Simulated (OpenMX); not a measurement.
Mo2N:

```
CELL_PARAMETERS angstrom
-2.10000 2.10000 4.00000
2.10000 -2.10000 4.00000
2.10000 2.10000 -4.00000
ATOMIC_POSITIONS crystal
Mo 0.74200 0.74200 0.00000
Mo 0.49200 0.99200 0.50000
Mo 0.00800 0.50800 0.50000
Mo 0.25800 0.25800 0.00000
N 0.75000 0.25000 0.50000
N 0.00000 0.00000 0.00000
```

| Property | Result |
| --- | --- |
| Program | OpenMX 3.8.5 |
| Task | single point |
| Functional | PBE |
| Potentials or basis | OpenMX 2013 PBE set, Mo7.0-s3p2d2, N6.0-s2p2d1, grid cutoff 400 Ry |
| k mesh | 9 × 9 × 9 |
| Occupations | fermi-dirac, width 0.05 eV |
| Spin | no spin polarisation |

On this cell: pressure 17.5 GPa; largest force 0.658 eV/Å; band gap on the k mesh none (metal or under the smearing width).

The same run follows on a disturbed copy (atoms moved at random, drawn with an rms of 0.05 Å):

```
Mo N
1.0
    -2.10000    2.10000    4.00000
     2.10000   -2.10000    4.00000
     2.10000    2.10000   -4.00000
Mo N
4 2
Direct
  0.74375 0.75614 0.01330
  0.49020 0.98658 0.49796
  0.02428 0.51316 0.51150
  0.26517 0.25246 0.00806
  0.73745 0.23827 0.47693
  0.00589 0.98825 0.99566
```

Q: What changes?

A: The energy (extrapolated to zero smearing) moves by +24.5 meV/atom; pressure 19.0 GPa; largest force 1.928 eV/Å; band gap on the k mesh none (metal or under the smearing width).

Forces on the atoms (eV/Å):
```
Mo  -1.662  0.139 -0.967
Mo   0.335  0.452 -0.219
Mo  -0.364 -0.116 -0.117
Mo   0.218 -1.239  1.094
N    1.083  1.066  0.287
N    0.384 -0.313 -0.062
```

Caveats: the basis of atomic orbitals isn't converged, which shifts pressures, moduli and gaps; so large a pressure means that the cell lies far from this level's equilibrium, or that cutoff or potentials fall short (some runs).

Of two timed runs behind this (PBE single point; inputs of 6 atoms), the shorter needed 8.1 min of wall time and the longer 8.9 min, on one thread of Arm Neoverse V1. Launch command: `openmx Mo2N.dat -nt 1 > Mo2N.std`. The hosts were shared, so the times are rough.
